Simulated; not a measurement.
The system is CrB2.

```
CELL_PARAMETERS angstrom
2.97000 0.00000 0.00000
-1.48500 2.57210 0.00000
0.00000 0.00000 3.07000
ATOMIC_POSITIONS crystal
Cr 0.00000 0.00000 0.00000
B 0.66667 0.33333 0.50000
B 0.33333 0.66667 0.50000
```

Program: an electronic-structure code. Alike in all runs: potentials or basis built-in PAW; spin collinear, ferromagnetic start; cell as given; k mesh 6 × 6 × 5; cutoff (eV) 420; smearing fermi-dirac 0.05 eV; the mesh is coarse, so values aren't converged. Hardware: 2 threads of Arm Neoverse V2, with other jobs on the host.

**Question.** Order these runs on this cell by their wall time, lowest first.
A. task band structure; level LDA; points for each segment of the path 14
B. task single point; level PBE0
C. task band structure; level HSE06; points for each segment of the path 4

**Answer.** A (2.6 s), B (44 s), C (190 s).

Caveats: all runs use coarse meshes; a cell with one magnetic atom can't hold antiferromagnetic order, which such compounds often take; the magnetic or orbital state may not be the lowest (some runs).

Runs at the PBE level aren't shown here.
